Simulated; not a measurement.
# CrCuO2 (R-3m): the volume at zero pressure, part 2 of 4

Where does the pressure of CrCuO2 (R-3m) vanish?

DFT r²SCAN, scalar-relativistic, plane waves, PAW.

## (3) Another level, run 2

input.yaml reads:

```yaml
crystal:
  lattice:
    - [1.5062951344, 0.8696599013, 5.7034810217]
    - [-1.5062951344, 0.8696599013, 5.7034810217]
    - [0.0, -1.7393198027, 5.7034810217]
  atoms:
    - { symbol: Cr, position: [0.5, 0.5, 0.5], spin: 4.0 }
    - { symbol: Cu, position: [0.0, 0.0, 0.0], spin: 1.0 }
    - { symbol: O, position: [0.1084287412, 0.1084287412, 0.1084287412] }
    - { symbol: O, position: [0.8915712588, 0.8915712588, 0.8915712588] }
basis:
  ecutwfc: 500
  ecutrho_ratio: 4
kpoints:
  mp_grid: { grid: [10, 10, 10] }
hamiltonian:
  xc: r2scan
scf:
  occupations: { method: gaussian, width: 0.05 }
output:
  forces: true
  stress: true
  eigenvalues: true
  populations: true
magnetization:
  spin_polarized: true
relax:
  f_tol: 0.02
  max_steps: 40
  cell: { stress_tol: 0.2, fix: [volume] }
```

Launch:

```
> dft run input.yaml --threads 4 --pin off --max-ram 10240MiB --backend cpu --events-out ev --progress --plain --runs-dir out
```

What it wrote:

```text
Warning: RAYON_NUM_THREADS=4 ignored (pool sized by the plan → 4); use --threads N
basis.fft_grid_basis auto: the FFT boxes are laid along the combinations [[1, 0, -1], [0, 1, -1], [0, 0, 1]] of the cell's own vectors, 3.013, 3.013 and 5.963 Å long. The dense box has 24×24×45 points. Along the cell's own vectors, as sized, it would have 45×45×45, 3.52 times as many. Of the 12 symmetry operations that the crystal satisfies within crystal.symmetry.tolerance (time reversal apart; of a slab, those that keep its plane) the dense box along the cell's own vectors carries 12, and the one as laid loses 8 of those. basis.fft_grid_basis: typed keeps the cell's own vectors: state it where this run's energies or levels are differenced outside the engine with another run's, or held beside a run that keeps those vectors.
Engine: dft, aarch64-unknown-linux-gnu
Pseudopotentials: kind: paw
Pseudopotential: Cr, paw, valence charge 14, recommended cutoff 500 eV (meta_gga), Cr.paw
Pseudopotential: Cu, paw, valence charge 19, recommended cutoff 500 eV (meta_gga), Cu.paw
Pseudopotential: O, paw, valence charge 6, recommended cutoff 500 eV (meta_gga), O.paw
Functional definition: r2SCAN
  parameter k0 = 0.174
  parameter k1 = 0.065
  parameter a1 = 4.9479
  exchange = r2scan_x(k0 = k0, k1 = k1, a1 = a1)
  correlation = r2scan_c
Crystal: 4 atoms, lattice volume = 44.828 Å³
Basis set: ecut = 500 eV, 1155 PW (Γ), FFT grids on a1−a3, a2−a3, a3, exchange–correlation on 96×96×180 points (64 copies of the dense FFT grid, shifted against one another)
Bands: 30, of which v1, the nominal top of the filled ones, is band 23 counted from 1 (22 counted from 0)
Symmetry: 12 space group operations
Space group: R-3m (ITA 166), of the structure as read, at distance tolerance 3.6e-5 Å
Magnetic group: BNS 166.97 (UNI 1327), of the structure as read, at distance tolerance 3.6e-5 Å
k-points: 116 of 1000
Non-local potential: Cr, projectors of the file, l = 0: 3, l = 1: 2, l = 2: 3, l = 3: 1
Non-local potential: Cu, projectors of the file, l = 0: 3, l = 1: 2, l = 2: 3, l = 3: 1
Non-local potential: O, projectors of the file, l = 0: 2, l = 1: 2, l = 2: 1
PAW form: soft (Blöchl's): semilocal exchange-correlation on the pseudo side does not see the compensation charge
PAW frozen core: Cr, regenerated for the run's functional (the file was generated under x = pbe(κ = 0.804, μ = 0.2195149727645171), c = pbe(β = 0.06672455060314922))
PAW frozen core: Cu, regenerated for the run's functional (the file was generated under x = pbe(κ = 0.804, μ = 0.2195149727645171), c = pbe(β = 0.06672455060314922))
PAW frozen core: O, regenerated for the run's functional (the file was generated under x = pbe(κ = 0.804, μ = 0.2195149727645171), c = pbe(β = 0.06672455060314922))
PAW one-centre angular grid: Cr, 590 points (default); XC on 160 Gauss nodes
PAW one-centre angular grid: Cu, 590 points (default); XC on 160 Gauss nodes
PAW one-centre angular grid: O, 302 points (default); XC on 160 Gauss nodes
Initial density: superposition of atomic densities (chi_scale 0.1, normalization cell, long waves kept (reshape's long-wave potential 0.32 eV rms))
Starting moments: Σ|m| = 5 μB on 2 of 4 sites
Initial wavefunctions: pseudopotential atomic-orbital guess
Functional: x = r2scan, c = r2scan; τ floored in thin density (d = 2e-4 eV/Å³)
SCF iter   1: F=—  HF=-11151.729304 eV  |F-HF|=—  |Δ(HF+E_count)|=         —  Δρ=5.16e-2 (↑5.16e-2 ↓4.44e-2)  dr2=1.57e0  dr2_τ=5.26e-2  dr2_m=4.64e-1  M=3.000 μB ∫|m|=3.663 μB  β_m=0.75  ethr=3.10e-3  ⟨swp⟩=4.8  Hψ=23338  notcnv=0
Mixer restart at iter 1: flushing history
preconditioner: auto → none  [insulator: Δε(μ)=0.704 eV  Ē_g=12.285 eV  σ=0.050 eV  W_gap=1.00  n_scr=16 (ndim 8)  ℏωp=29.9 eV  f_vac=0.000  D(μ)=0.00/eV (n_scr^D=0)  ε∞_Penn≈6.9]
SCF iter   2: F=—  HF=-11152.532733 eV  |F-HF|=—  |Δ(HF+E_count)|=   8.03e-1  Δρ=3.38e-2 (↑3.38e-2 ↓2.71e-2)  dr2=6.18e-1  dr2_τ=1.07e-2  dr2_m=3.92e-2  M=3.000 μB ∫|m|=3.520 μB  β_m=1.00  ethr=3.10e-3  ⟨swp⟩=2.7  Hψ=15121  notcnv=0  defer=438  κ⁻¹=1.0e0(r=1)
SCF iter   3: F=—  HF=-11152.609717 eV  |F-HF|=—  |Δ(HF+E_count)|=   7.70e-2  Δρ=1.79e-2 (↑1.79e-2 ↓1.56e-2)  dr2=1.43e-1  dr2_τ=5.94e-3  dr2_m=1.80e-2  M=3.000 μB ∫|m|=3.331 μB  β_m=1.00  ethr=1.37e-3  ⟨swp⟩=2.0  Hψ=11612  notcnv=0  defer=434  κ⁻¹=5.1e-2(r=2)
SCF iter   4: F=—  HF=-11153.142888 eV  |F-HF|=—  |Δ(HF+E_count)|=         —  Δρ=1.51e-2 (↑1.42e-2 ↓1.51e-2)  dr2=5.55e-2  dr2_τ=4.57e-3  dr2_m=3.69e-2  M=3.000 μB ∫|m|=3.060 μB  β_m=1.00  ethr=3.19e-4  ⟨swp⟩=2.2  Hψ=10350  notcnv=0  defer=431
Mixer restart at iter 4: flushing history
SCF iter   5: F=—  HF=-11152.935476 eV  |F-HF|=—  |Δ(HF+E_count)|=   2.07e-1  Δρ=6.02e-3 (↑4.64e-3 ↓6.02e-3)  dr2=5.76e-2  dr2_τ=4.24e-4  dr2_m=5.32e-4  M=3.000 μB ∫|m|=3.063 μB  β_m=1.00  ethr=1.11e-4  ⟨swp⟩=2.1  Hψ=14648  notcnv=0  defer=436
SCF iter   6: F=—  HF=-11152.933191 eV  |F-HF|=—  |Δ(HF+E_count)|=   2.29e-3  Δρ=4.31e-3 (↑4.31e-3 ↓4.05e-3)  dr2=1.87e-2  dr2_τ=1.23e-4  dr2_m=6.15e-4  M=3.000 μB ∫|m|=3.069 μB  β_m=1.00  ethr=1.11e-4  ⟨swp⟩=2.3  Hψ=11490  notcnv=0  defer=436  κ⁻¹=1.0e0(r=1)
SCF iter   7: F=—  HF=-11152.930171 eV  |F-HF|=—  |Δ(HF+E_count)|=   3.02e-3  Δρ=7.82e-4 (↑6.23e-4 ↓7.82e-4)  dr2=3.82e-4  dr2_τ=2.66e-5  dr2_m=5.13e-5  M=3.000 μB ∫|m|=3.067 μB  β_m=1.00  ethr=4.16e-5  ⟨swp⟩=2.0  Hψ=11279  notcnv=0  defer=438  κ⁻¹=3.7e-2(r=2)
SCF iter   8: F=—  HF=-11152.930348 eV  |F-HF|=—  |Δ(HF+E_count)|=   1.76e-4  Δρ=8.17e-4 (↑7.56e-4 ↓8.17e-4)  dr2=6.58e-4  dr2_τ=7.75e-6  dr2_m=6.44e-7  M=3.000 μB ∫|m|=3.066 μB  β_m=1.00  ethr=8.49e-7  ⟨swp⟩=2.0  Hψ=11839  notcnv=0  defer=437  κ⁻¹=1.4e-3(r=3)
SCF iter   9: F=—  HF=-11152.930500 eV  |F-HF|=—  |Δ(HF+E_count)|=   1.52e-4  Δρ=4.06e-4 (↑4.06e-4 ↓3.98e-4)  dr2=1.63e-4  dr2_τ=2.69e-6  dr2_m=8.05e-7  M=3.000 μB ∫|m|=3.066 μB  β_m=1.00  ethr=8.49e-7  ⟨swp⟩=1.0  Hψ=7056  notcnv=0  defer=438  κ⁻¹=1.5e-4(r=4)
SCF iter  10: F=—  HF=-11152.930646 eV  |F-HF|=—  |Δ(HF+E_count)|=   1.46e-4  Δρ=7.08e-5 (↑7.08e-5 ↓5.73e-5)  dr2=3.28e-6  dr2_τ=1.35e-7  dr2_m=5.72e-8  M=3.000 μB ∫|m|=3.065 μB  β_m=1.00  ethr=3.61e-7  ⟨swp⟩=2.3  Hψ=11839  notcnv=0  defer=438  κ⁻¹=7.8e-6(r=5)
SCF iter  11: F=—  HF=-11152.930657 eV  |F-HF|=—  |Δ(HF+E_count)|=   1.10e-5  Δρ=6.15e-5 (↑6.15e-5 ↓4.90e-5)  dr2=3.74e-6  dr2_τ=1.33e-8  dr2_m=2.73e-8  M=3.000 μB ∫|m|=3.064 μB  β_m=1.00  ethr=7.29e-9  ⟨swp⟩=2.1  Hψ=11590  notcnv=0  defer=438  κ⁻¹=2.3e-6(r=6)
SCF iter  12: F=—  HF=-11152.930657 eV  |F-HF|=—  |Δ(HF+E_count)|=   2.54e-7  Δρ=2.12e-5 (↑2.12e-5 ↓1.38e-5)  dr2=2.77e-7  dr2_τ=6.49e-9  dr2_m=1.53e-8  M=3.000 μB ∫|m|=3.064 μB  β_m=1.00  ethr=7.29e-9  ⟨swp⟩=1.3  Hψ=7047  notcnv=0  defer=438  κ⁻¹=6.1e-7(r=7)
SCF iter  13: F=—  HF=-11152.930657 eV  |F-HF|=—  |Δ(HF+E_count)|=   6.34e-7  Δρ=1.50e-5 (↑1.50e-5 ↓1.06e-5)  dr2=1.86e-7  dr2_τ=4.67e-10  dr2_m=2.30e-9  M=3.000 μB ∫|m|=3.064 μB  β_m=1.00  ethr=6.16e-10  ⟨swp⟩=2.1  Hψ=10551  notcnv=0  defer=438  κ⁻¹=4.4e-8(r=8)
SCF iter  14: F=-11152.930658 eV  HF=-11152.930658 eV  |F-HF|=5.28e-8  |Δ(HF+E_count)|=   7.93e-8  Δρ=3.43e-6 (↑3.43e-6 ↓1.76e-6)  dr2=6.26e-9  dr2_τ=4.55e-11  dr2_m=4.99e-10  M=3.000 μB ∫|m|=3.064 μB  ethr=2.22e-10  ⟨swp⟩=7.1  Hψ=25881  notcnv=0
SCF 1 converged in 14 iterations: F = -11152.930658 eV  dr2 = 6.26e-9
relax step   1: F+E_penalty+E_count = -11152.93065763 eV  Δ(F+E_penalty+E_count) = +0.000e0 eV  max|allowed force component| = 8.522e-2 eV/Å  Δτ_max = 0.0000 Å  P = -4.418 GPa  Ω = 44.828 Å³  fix = [volume]  reactions: volume -4.418 GPa  (14 SCF iters, dr2 threshold 1.00e-7 eV, accepted)
[... 13 lines left out ...]
relax step   2: F+E_penalty+E_count = -11152.93114661 eV  Δ(F+E_penalty+E_count) = -4.890e-4 eV  max|allowed force component| = 6.822e-2 eV/Å  Δτ_max = 0.0002 Å  P = -4.311 GPa  Ω = 44.828 Å³  fix = [volume]  reactions: volume -4.311 GPa  (7 SCF iters, dr2 threshold 4.00e-7 eV, accepted)
[... 11 lines left out ...]
relax step   3: F+E_penalty+E_count = -11152.93147053 eV  Δ(F+E_penalty+E_count) = -3.239e-4 eV  max|allowed force component| = 2.528e-3 eV/Å  Δτ_max = 0.0014 Å  P = -4.219 GPa  Ω = 44.828 Å³  energy of the carried Pulay correction = -1.908e-17 eV  fix = [volume]  reactions: volume -4.219 GPa  (8 SCF iters, dr2 threshold 4.00e-7 eV, accepted)
[... 12 lines left out ...]
relax step   4: F+E_penalty+E_count = -11152.93146680 eV  Δ(F+E_penalty+E_count) = +3.725e-6 eV  max|allowed force component| = 2.510e-3 eV/Å  Δτ_max = 0.0000 Å  P = -4.219 GPa  Ω = 44.828 Å³  fix = [volume]  reactions: volume -4.219 GPa  stress off target by 1.52e-2 GPa on what of the cell is left free  SCF on the basis re-selected at this cell (its energy is not comparable with the rows above)  (8 SCF iters)
basis re-selected at this cell: Δ(F+E_penalty+E_count) = +3.725e-6 eV, ΔP = -0.000 GPa vs the last step (what re-selecting the basis moved, of the pressure what is left beyond the Pulay correction that the steps carried, after the strain that the cell walked since its last selection, with what the two solves' SCF thresholds leave and, on support functions, any second-order correction that the steps lacked; it is no measure of the basis error at this ecutwfc). This SCF's stress stands 1.52e-2 GPa from its target on what of the cell is left free (relax.cell.stress_tol is 2.00e-1 GPa) and its largest allowed force component is 2.51e-3 eV/Å (relax.f_tol is 2.00e-2 eV/Å): within both
SCF converged after 8 iterations
Stability not checked: this state was not tested for a lower state beside it, because the mixer in use, unlike msr1, does not test its closes by its own steps (another_mixer; see scf.mixing.algorithm and scf.lower_state_search)
Magnetization: 3.0000 μB (24.0000 up, 21.0000 down)
Absolute magnetization: 3.0676 μB (∫|ρ↑−ρ↓|, with the PAW one-centre terms)
Spin contamination: 0.0188 ħ² per cell (⟨S²⟩ above its minimum at these occupations)
Per-site moments (μB) at R_I (Å): [(2.4731400303839153, 0.8274836934423367), (-0.0009715032828472687, 0.7622999107354934), (0.005329804808552552, 0.7622999107354942), (0.005329804808552474, 0.7622999107354934)]
Free energy (F): -11152.931467 eV
Harris-Foulkes:  -11152.931467 eV  (|F-HF|=9.46e-11)
Internal energy: -11152.931467 eV  (E = F + TS)
E sigma→0 (E₀):  -11152.931467 eV
Fermi energy:    11.812873 eV
--- Per-component energies (eV) ---
  E_band       = -739.844860
  E_kinetic    = 990.976122
  E_local      = -6997.738640  (includes V_loc(G=0)·N_el)
  E_nonlocal   = 577.262676
  E_hartree    = 3002.616141
  E_xc         = -365.066433
  E_vxc        = -530.470017  (∫ρ·V_xc dr)
  E_paw        = -3206.127480  (= ΣΔE_a)
  E_vpaw       = -819.370627  (= ΣTr[D̂ρ^β])
  E_aug_tail   = 0.002503  (compensation charges beyond the density's cutoff)
  E_vtau       = 34.260698  (kinetic-family band-sum trace: ∫τ·v_τ [+ j·A + Jᵃ·Aᵃ] dr)
  E_ewald      = -5154.219039
  E_core_change = -0.637317  (= ΣΔE_core)
  E_smearing   = -0.000000  (= −TS)
  E_closure    = -0.000000  (closes the sum)
  Σ components = -11152.931467   (vs F -11152.931467, Δ=0.00e0)
--- Forces (eV/Å), atoms counted from 1 ---
  atom   1  Cr    -0.00000000    -0.00000000     0.00000000
  atom   2  Cu    -0.00000000     0.00000000     0.00000000
  atom   3  O      0.00000000     0.00000000    -0.00250974
  atom   4  O     -0.00000000    -0.00000000     0.00250974
  max |Σ_I F_I| component: 4.34e-19 eV/Å
--- Stress (GPa, compression-positive) ---
       -4.226908       0.000000       0.000000
        0.000000      -4.226908      -0.000000
        0.000000      -0.000000      -4.204160
  P = ⅓ Tr σ = -4.2193 GPa (-42.193 kbar)
--- Band table (eV; the first three rows and the last of 232) ---
  k-point 0 ↑: bands = ["-104.4747", "-64.8680", "-60.4601", "-60.2424", "-60.2424", "-35.0748", "-34.9975", "-34.9975", "-10.0706", "-8.6166", "2.8812", "5.2441", "5.2441", "7.1003", "7.4422", "8.2071", "8.2071", "9.0367", "9.0367", "9.1916", "9.1916", "9.6746", "9.6746", "9.9250", "13.5965", "14.3846", "14.3846", "18.1686", "20.1446", "24.5266"]
[... 3 lines left out ...]
--- Relaxed structure (3 steps of the walk, 3 accepted, 1 SCFs on fresh bases) ---
  F+E_penalty+E_count = -11152.93146680 eV   max|allowed force component| = 2.510e-3 eV/Å   (the final SCF, on the basis selected at the relaxed cell)
  cell:  # Å, volume = 44.8281 Å³
    - [1.5087351867901937, 0.8710686662125657, 5.685047649324706]
    - [-1.5087351867901937, 0.8710686662125657, 5.685047649324706]
    - [9.013286257212947e-34, -1.7421373324749696, 5.6850476493170685]
  atoms:
    - { symbol: Cr, position: [0.5000000000000001, 0.5000000000000001, 0.49999999999999994] }
    - { symbol: Cu, position: [-7.086305864229775e-32, -7.086971795155122e-32, 1.4173312834010684e-31] }
    - { symbol: O, position: [0.10835440015010482, 0.10835440015010482, 0.10835440015010478] }
    - { symbol: O, position: [0.8916455998498953, 0.8916455998498953, 0.8916455998498951] }
--- Löwdin populations: 4 sites ---
  site symbol       q [e]    m [muB]
     0     Cr     12.6960     2.8727
     1     Cu     18.4100     0.0378
     2      O      6.8500     0.0189
     3      O      6.8500     0.0189
  spilling = 0.004310 (of n_electrons = 45.000000)
```

Run time: 38 s. Hardware: 4 threads of Arm Neoverse V2, shared host; peak memory 0.72 GiB.

Relaxation path:

```
step  energy from step 1 (meV/atom)  largest force component (eV/Å)  pressure (GPa)  volume (Å³/atom)
   1                            0.0                           0.085           -4.42            11.207
   2                           -0.1                           0.068           -4.31            11.207
   3                           -0.2                           0.003           -4.22            11.207
   4                           -0.2                           0.003           -4.22            11.207
```

Step 1 is the start. Step 4 repeats the geometry before it on a plane-wave basis chosen anew for the final cell, which leaves the energy as it was.

Read off: volume 11.207 Å³/atom, pressure -4.22 GPa, gap on the mesh 1.67 eV, moments in the atoms' spheres Cr 2.47 μB.

(Continued in part 3 of 4.)
